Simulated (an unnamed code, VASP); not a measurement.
# One calculation of CsI, two programs

```xyz
2
Lattice="0.0000 3.9051 3.9051 3.9051 0.0000 3.9051 3.9051 3.9051 0.0000" Properties=species:S:1:pos:R:3 pbc="T T T"
Cs    0.0000    0.0000    0.0000
I     3.9051    3.9051    3.9051
```

The cell comes from a database or a generator and needn't be the stable form of this composition.

Alike in both runs: task single point; functional PBE; k mesh 4 × 4 × 4; no spin polarisation.

|  | VASP | unnamed code |
| --- | --- | --- |
| version | VASP 6.6.1 | unnamed code |
| potentials or method | VASP PAW PBE potentials, release 64 (Cs_sv, I) | plane waves, PAW |
| plane-wave cutoff (eV) | 520 | 490 |
| occupations | gaussian, width 0.01 eV | fixed |
| valence electrons in the cell | 16 | 26 |

```csv
,VASP,unnamed code,unnamed code less VASP
gap on the k mesh at the Fermi level (eV),3.90,3.91,+0.010
```

The two sets of potentials don't hold the same shells in valence.

Caveats: spin-orbit coupling is left out, which moves the levels of the heavy elements. Expect the measured gap to be larger: semilocal functionals such as PBE lack the derivative discontinuity.
